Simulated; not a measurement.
# BaSrI4, space group C2/c: a conversion between chain and input file

With the Python package of the program (0.2.0).

Input file `basri4.extxyz`:
```text
12
Lattice="5.44415 -7.504319 0.0 5.44415 7.504319 0.0 -5.229135 0.0 6.718203" Properties=species:S:1:pos:R:3 pbc="T T T"
Ba    1.52229875    7.22527840    5.03865225
Ba    4.13686625   -7.22527840    1.67955075
Sr    4.13686625    1.97597724    1.67955075
Sr    1.52229875   -1.97597724    5.03865225
I     6.22115469   -0.87133398    1.61103180
I     3.85837681    4.79935720    3.78613736
I     6.47294431   -4.79935720    0.42703586
I     2.05257781   -0.87133398    1.74806970
I     3.60658719    0.87133398    4.97013330
I    -0.81377931    4.79935720    6.29116714
I     1.80078819   -4.79935720    2.93206564
I    -0.56198969    0.87133398    5.10717120
```

Run as a notebook:

```python
import dft as az
```

```python
cell = az.Crystal.from_extxyz('basri4.extxyz')
```

```python
cell.resolved().sites[-1]
```

    Site(symbol='I', position=(0.25541799985511154, 0.37152899940083983, 0.7601989996432081), moment=None, axis=None, held=None, saved=None)

```python
base = (
    cell.calculation()
    .kpoints(2, 2, 3)
    .basis(550)
    .occupations('Fixed')
    .functional('lda')
    .relax(force_tolerance=0.005)
)
print(base.to_yaml(atoms='all'))
```

    crystal:
      lattice:
        - [5.44415, -7.504319, 0.0]
        - [5.44415, 7.504319, 0.0]
        - [-5.229135, 0.0, 6.718203]
      atoms:
        - { symbol: Ba, position: [0.01859200015351168, 0.9814079998464885, 0.75] }
        - { symbol: Ba, position: [0.9814079998464884, 0.018592000153511624, 0.25] }
        - { symbol: Sr, position: [0.36834400030169295, 0.6316559996983071, 0.25] }
        - { symbol: Sr, position: [0.6316559996983071, 0.368344000301693, 0.75] }
        - { symbol: I, position: [0.7445820001448885, 0.6284710005991603, 0.23980100035679183] }
        - { symbol: I, position: [0.3052400001974211, 0.944786000307491, 0.5635640006710128] }
        - { symbol: I, position: [0.944786000307491, 0.30524000019742104, 0.06356400067101277] }
        - { symbol: I, position: [0.37152899940083983, 0.25541799985511154, 0.2601989996432082] }
        - { symbol: I, position: [0.6284710005991603, 0.7445820001448885, 0.7398010003567917] }
        - { symbol: I, position: [0.05521399969250907, 0.6947599998025791, 0.9364359993289872] }
        - { symbol: I, position: [0.6947599998025791, 0.05521399969250906, 0.4364359993289872] }
        - { symbol: I, position: [0.25541799985511154, 0.37152899940083983, 0.7601989996432081] }
    basis:
      ecutwfc: 550.0
    kpoints:
      mp_grid:
        grid: [2, 2, 3]
    hamiltonian:
      xc: lda
    scf:
      occupations:
        method: fixed
    relax:
      f_tol: 0.005

The input is only written out: it wasn't run, and its settings aren't tested. The structure comes from a database and needn't be a stable phase.

The run behind this (12 atoms in its input) took 0.3 s of wall time on one thread of Intel Xeon 6975P-C (Granite Rapids). The host was shared with other jobs. The program was a development build.
